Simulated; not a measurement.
Runs of the program on Nb. It takes space group Fm-3m (No. 225, cubic). The conventional cell has a = 4.230 Å, b = 4.230 Å, c = 4.230 Å, α = 90.00°, β = 90.00°, γ = 90.00°. Nb (site symmetry m-3m) is surrounded by 12 Nb at 2.99 Å. This isn't the form of Nb at room conditions, which is bcc.

```tsv
task	level	cutoff (eV)	pressure (GPa)	V0 of scaled cells (Å³/atom)	B0 (GPa)
band structure	LDA	200	-11.0	-	-
equation of state	r2SCAN	-	-	18.63	164
equation of state	PBEsol	-	-	(b)	178
band structure	PBE	200	(a)	-	-
```

Alike in all rows: potentials or basis all-electron LAPW, scalar-relativistic; no spin polarisation; cell as given; k mesh 11 × 11 × 11; smearing fermi-dirac 0.05 eV; basis error allowed 0.001 eV/atom.

Task: Estimate the missing entries.

Result: (a) -1.8; (b) 18.08.

Run times: 4 timed runs behind this took 5.8 to 38 s of wall time each, on one thread of Arm Neoverse V1. The hosts were shared, so the times are rough. The program was a development build.
